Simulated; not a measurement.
**PdPt: the effect of functional**

PdPt:

```
Pt Pd
1.0
     1.35516    0.78240    4.46727
    -1.35516    0.78240    4.46727
     0.00000   -1.56480    4.46727
Pt Pd
1 1
Direct
  0.50000 0.50000 0.50000
  0.00000 0.00000 0.00000
```

The cell comes from a database or a generator and needn't be the stable form of this composition.

The cell isn't the ideal one: volume scaled by 0.94.

Alike in all runs:

```yaml
Program: an electronic-structure code
Task: single point
Potentials_or_basis: built-in PAW
k_mesh: 11 × 11 × 11
Occupations: fermi-dirac, width 0.05 eV
Spin: no spin polarisation
```

```tsv
functional	cutoff	pressure (GPa)
LDA	420 eV (not typed: the program's choice for these potentials)	?
PBEsol	420 eV (not typed: the program's choice for these potentials)	10.1
r2SCAN	500 eV (not typed: the program's choice for these potentials)	15.5
```

Task: What does the run with functional LDA give?

Result: Pressure 4.0 GPa.

Caveats: the PAW data sets come from PBE, with cores solved anew for the run's functional, which leaves a small shift of forces and pressure.

Runs at the PBE level aren't shown here.

Wall time of the runs with 2 atoms in the input: PBEsol single point, 3.9 s; LDA single point, 5.5 s; r2SCAN single point, 10 s. They ran on one thread of Intel Xeon at 2.3 GHz. The times give a sense of scale, and aren't a controlled comparison. The hosts were shared, so the times are rough. The program was a development build.
